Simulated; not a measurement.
**Single run: S**

Input:

```yaml
crystal:
  lattice:
    - [7.15557207, 0.0, 0.0]
    - [-3.57778604, 6.19690689, 0.0]
    - [0.0, 0.0, 4.34235443]
  atoms:
    - { symbol: S, position: [0.7727, 0.3067, 0.6105] }
    - { symbol: S, position: [0.6933, 0.466, 0.27717] }
    - { symbol: S, position: [0.534, 0.2273, 0.94383] }
    - { symbol: S, position: [0.3067, 0.7727, 0.3895] }
    - { symbol: S, position: [0.466, 0.6933, 0.72283] }
    - { symbol: S, position: [0.2273, 0.534, 0.05617] }
    - { symbol: S, position: [0.8755, 0.0, 0.16667] }
    - { symbol: S, position: [0.0, 0.8755, 0.83334] }
    - { symbol: S, position: [0.1245, 0.1245, 0.5] }
  symmetry: { tolerance: 0.0003 }
kpoints:
  mp_grid: { grid: [3, 3, 4], shift: [0, 0, 0] }
magnetization:
  spin_polarized: false
scf:
  occupations: { method: fermi_dirac }
  max_iter: 100
hamiltonian:
  pseudopotentials: { kind: paw }
  xc: lda+u
basis:
  ecutwfc: 420
output:
  forces: true
  stress: true
  eigenvalues: true
```

Launch command:

```bash
dft run input.yaml --threads 1 --pin off --max-ram 2560MiB --backend cpu --events-out ev --progress --plain --runs-dir out
```

Origin of the cell: a database entry, scaled a little.

Output:

```
Error: YAML parse error: error: line 26 column 7: hamiltonian.xc: unknown variant `lda+u`, expected one of `lda`, `lda-pw`, `pw92`, `pbe`, `pbesol`, `rpbe`, `revpbe`, `blyp`, `pbe0`, `revpbe0`, `b3lyp`, `b3lyp5`, `hse06`, `wpbeh`, `hiss`, `lc_wpbe`, `cam_b3lyp`, `hf`, `r2scan`, `r2scanh`, `r2scan0`, `r2scan50`
  --> <input>:26:7
   |
24 | hamiltonian:
25 |   pseudopotentials: { kind: paw }
26 |   xc: lda+u
   |       ^ hamiltonian.xc: unknown variant `lda+u`, expected one of `lda`, `lda-pw`, `pw92`, `pbe`, `pbesol`, `rpbe`, `revpbe`, `blyp`, `pbe0`, `revpbe0`, `b3lyp`, `b3lyp5`, `hse06`, `wpbeh`, `hiss`, `lc_wpbe`, `cam_b3lyp`, `hf`, `r2scan`, `r2scanh`, `r2scan0`, `r2scan50`
27 | basis:
28 |   ecutwfc: 420
   |
```

Q: Why did it fail?

A: It holds an unknown functional: `hamiltonian.xc` typed as lda+u. The program refused the input.

Time and hardware: the run behind this (9 atoms in its input) lasted 0.01 s of wall time on one thread of Arm Neoverse V2. The host was shared with other jobs. The program was a development build.
